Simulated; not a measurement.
## Al2Cu (Khatyrkite): the effect of functional

Al2Cu (Khatyrkite):

```xyz
6
Lattice="-3.0335 3.0335 2.4385 3.0335 -3.0335 2.4385 3.0335 3.0335 -2.4385" Properties=species:S:1:pos:R:3 pbc="T T T"
Cu    0.0000    0.0000    1.2192
Cu    0.0000    0.0000    3.6578
Al    0.9592    2.0743    0.0000
Al   -0.9592    2.0743    2.4385
Al    2.0743    0.9592    2.4385
Al    3.9927    0.9592    0.0000
```

Alike in all runs:

```yaml
Program: an electronic-structure code
Task: band structure
Potentials_or_basis: all-electron LAPW, scalar-relativistic
Cutoff: 305 eV (chosen from the basis error)
Basis_error_allowed: 0.002 eV/atom
k_mesh: 7 × 7 × 7
Occupations: fermi-dirac, width 0.05 eV
Spin: no spin polarisation
```

Task: One run gave: pressure -6.4 GPa. Which functional did it use?
A. r2SCAN
B. PBE
C. LDA
D. PBEsol

Result: C.

| functional | pressure (GPa) |
| --- | --- |
| PBEsol | -3.5 |
| LDA | -6.4 |
| r2SCAN | -3.9 |
| PBE | -0.3 |

Timing: 4 timed runs behind this (inputs of 6 atoms) took 24 to 26 s of wall time each, on 4 threads of Arm Neoverse V1. The hosts were shared with other jobs. The program was a development build.
